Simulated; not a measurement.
Sr3MgPtO6: what a change does to the field gradients

Base: a refined structure from the COD whose atoms were relaxed with PBE, the cell held.

```xyz
22
Lattice="4.8216 2.7838 3.7037 -4.8216 2.7838 3.7037 0.0000 -5.5675 3.7037" Properties=species:S:1:pos:R:3 pbc="T T T"
Sr   -1.2960    2.7838    6.4815
Sr   -1.7628   -2.5142    6.4815
Sr    3.0588   -0.2695    6.4815
Sr    1.2960   -2.7838    4.6297
Sr    1.7628    2.5142    4.6297
Sr   -3.0588    0.2695    4.6297
Mg    0.0000    0.0000    2.7778
Mg    0.0000    0.0000    8.3334
Pt    0.0000    0.0000    0.0000
Pt    0.0000    0.0000    5.5556
O    -3.2515    2.9673    4.9927
O    -0.9440   -4.2995    4.9927
O     4.1955    1.3322    4.9927
O    -0.6261    1.4516    4.2667
O     1.5701   -0.1835    4.2667
O    -0.9440   -1.2680    4.2667
O     3.2515   -2.9673    6.1185
O     0.9440    4.2995    6.1185
O    -4.1955   -1.3322    6.1185
O     0.6261   -1.4516    6.8445
O    -1.5701    0.1835    6.8445
O     0.9440    1.2680    6.8445
```

Sites (sets of like atoms) are named by element and the number of their first atom in this list.

Computed with an electronic-structure code: DFT, PBE, plane waves and PAW, scalar-relativistic, 420 eV cutoff, Γ-centred 3×3×3 k-points, Fermi–Dirac smearing 0.02 eV.

Gradients in 10²¹ V/m², for some of the sites:

```
site  atoms  V_zz base  η base  V_zz variant  η variant
 Sr1      1       3.71    0.25          3.47       0.24
 Sr2      2       3.71    0.25          3.55       0.31
 Sr4      4       3.71    0.25          3.95       0.12
 Sr6      6       3.71    0.25          3.98       0.16
 Mg7      7      -1.18    0.00         -1.18       0.01
 Mg8      8      -1.18    0.00         -1.20       0.26
 Pt9      9       1.69    0.00          1.68       0.32
Pt10     10       1.69    0.00          6.39       0.24
 O11     11      11.11    0.14         11.01       0.14
 O15     15      11.11    0.14         11.91       0.13
 O17     17      11.11    0.14         11.30       0.11
 O20     20      11.11    0.14         11.31       0.13
 O21     21      11.11    0.14         11.12       0.10
 O22     22      11.11    0.14         11.26       0.12
```

Question: Which change was made?
A. atom 21 (O) moved by 0.10 Å along (0.000, 0.000, 0.100) Å
B. xy engineering shear strain of -3 %, ions relaxed
C. volume scaled by 0.95, ions relaxed
D. volume scaled by 1.03, ions relaxed

Answer: A. It leaves 22 symmetry-distinct sites where the base has 4, which no other option does. The largest change of V_zz along a kept axis is on O15, from 11.11 to 11.91. The whole tensor moves most on Pt10, by 6.11 along its most changed direction. In per cent, |V_zz| changes by -7 to +7 on Sr, 0 to +1 on Mg, 0 on Pt, -1 to +7 on O (all sites that start above 0.5, bar those whose gradient vanishes or changes sign or whose main axis turns by over 40°). Where |V_zz| stays above 0.1 and the axes keep their order, η moves most on Pt9, from 0.00 to 0.32. On Sr4 V_xx and V_yy change places (or their axes turn by over 50°), so the two values of η hide a larger change. On Pt10 the largest principal value lies along another axis in the second run, so the two V_zz can't be compared directly. The table leaves out 8 of the 22 sites, with |V_zz| up to 11.16; their tensors move by 0.14 at most along any direction. The statements above cover all sites.

Spin–orbit coupling is left out, which by the program's warning shifts gradients at and beside heavy atoms such as Pt by some per cent, and by up to a factor of two.
For the variant: The atoms aren't relaxed after the move (largest force 1.1 eV/Å).

Run times: 5 timed runs behind this (inputs of 22 atoms) took 45 s to 3.4 min of wall time each (median 46 s), on one thread of Arm Neoverse V1. Launch command: `dft run input.yaml --threads 1 --pin off --max-ram 3072MiB --backend cpu --events-out ev --progress --plain --runs-dir out`. The hosts were shared, and the program was a development build.
